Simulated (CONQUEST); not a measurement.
Crystal: CdO (Monteponite).

```
Cd O
1.0
     3.32269    0.00000    0.00000
     0.00000    3.32269    0.00000
     0.00000    0.00000    4.69900
Cd O
2 2
Direct
  0.00000 0.00000 0.00000
  0.50000 0.50000 0.50000
  0.00000 0.00000 0.50000
  0.50000 0.50000 0.00000
```

Program: CONQUEST 1.3. Alike in all runs: task single point; cell as given.

Question: Order these runs on this cell by their pressure, lowest first.
A. level PBE; potentials or basis PseudoDojo NC PBE, SZP, grid cutoff 150 Ha; spin off; k mesh 8 × 8 × 6; smearing fermi-dirac 0.05 eV; mesh quality not flagged
B. level PBE; potentials or basis PseudoDojo NC PBE, SZ, grid cutoff 150 Ha; spin off; k mesh 8 × 8 × 6; smearing fermi-dirac 0.05 eV; mesh quality not flagged
C. level PBE+D2; potentials or basis PseudoDojo NC PBE, DZP, grid cutoff 100 Ha; spin collinear, antiferromagnetic start; k mesh 5 × 5 × 4; smearing methfessel-paxton of order 1 0.05 eV; mesh quality coarse

Answer: C (8.5 GPa), A (13.7 GPa), B (21.4 GPa).

Caveats: some runs use coarse meshes; the basis of atomic orbitals isn't converged, which shifts pressures, moduli and gaps; the atomic basis is small (some runs); the run breaks the cell's symmetry a little (some runs); so large a pressure means that the cell lies far from this level's equilibrium, or that cutoff or potentials fall short (some runs); pairwise dispersion overbinds metals, which lowers pressure and volume (some runs).

Wall times: PBE single point (2 runs), 19 to 48 s each; PBE+D2 single point, 80 s. They ran on one thread of AMD EPYC 7B13 (Zen 3) or Intel Xeon Platinum 8559C (Emerald Rapids). Launch command: `Conquest`. This isn't a like-for-like benchmark. The hosts were shared, so the times are rough.
